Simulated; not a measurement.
TiO2: band structure with r2SCAN

**Measured values to compare with.**

“Shallow Valence Band of Rutile GeO2 and P-type Doping”, 2020, arxiv:2011.08928 quotes, for a bulk crystal of TiO2 at 1.6 K: band gap 3.03 eV (direct).

The system is TiO2.

```
CELL_PARAMETERS angstrom
4.59984 0.00000 0.00000
0.00000 4.59984 0.00000
0.00000 0.00000 2.95921
ATOMIC_POSITIONS crystal
Ti 0.00000 0.00000 0.50000
Ti 0.50000 0.50000 0.00000
O 0.30432 0.30432 0.50000
O 0.19568 0.80432 0.00000
O 0.80432 0.19568 0.00000
O 0.69568 0.69568 0.50000
```

The cell is a database's computed one.

```
Program             : unnamed code
Task                : band structure
Functional          : r2SCAN
Potentials or basis : all-electron LAPW, scalar-relativistic
Cutoff              : 379 eV (chosen from the basis error)
Basis error allowed : 0.002 eV/atom
k mesh              : 6 × 6 × 9
Occupations         : fermi-dirac, width 0.05 eV
Spin                : no spin polarisation
```

* Pressure: -1.1 GPa
* Largest force: 0.061 eV/Å
* Band gap on the k mesh: 2.19 eV, direct
* Band gap along the path: 2.19 eV, direct

Forces in eV/Å, atoms in the order of the input:
```
Ti   0.000  0.000  0.000
Ti   0.000  0.000  0.000
O    0.043  0.043  0.000
O   -0.043  0.043  0.000
O    0.043 -0.043  0.000
O   -0.043 -0.043  0.000
```

Stress tensor (GPa, compression positive):
```
-0.88  0.00  0.00
 0.00 -0.88  0.00
 0.00  0.00 -1.48
```

Levels at the corners of the path, in eV from the valence-band top:
```tsv
point	band 32	band 33	band 34	band 35	band 36	band 37	band 38	band 39	band 40	band 41
Γ	-2.08	-0.76	-0.49	-0.49	0.00	2.19	2.50	2.73	2.83	2.83
X	-3.14	-1.70	-1.70	-0.77	-0.77	2.87	2.87	3.35	3.35	3.89
M	-2.21	-1.38	-1.38	-1.13	-1.13	2.23	2.23	2.85	2.85	4.15
Γ	-2.08	-0.76	-0.49	-0.49	0.00	2.19	2.50	2.73	2.83	2.83
Z	-2.87	-2.40	-2.40	-1.48	-1.48	3.29	3.29	3.53	3.53	3.99
R	-2.46	-2.07	-2.07	-1.09	-1.09	2.25	2.25	3.55	3.55	4.23
A	-2.84	-1.32	-1.32	-0.71	-0.71	2.92	2.92	3.54	3.54	3.57
Z	-2.87	-2.40	-2.40	-1.48	-1.48	3.29	3.29	3.53	3.53	3.99
```

Run time: 9.7 s on 4 threads of AMD EPYC 9R45 96-Core Processor (Zen 5), on a shared host, peak memory 0.76 GiB.

Measured gap of TiO2: 3.03 eV (direct; 1.6 K; quoted in “Shallow Valence Band of Rutile GeO2 and P-type Doping”, 2020, arxiv:2011.08928). This calculation gives 2.19 eV (-0.84 eV). 2 values of this kind are on record in papers (3.03 to 3.05 eV); this one was drawn at random among those near their median. The value is that of r2SCAN, without temperature or zero-point motion. The cell is a database's relaxed one, not the measured one, which moves gaps too.
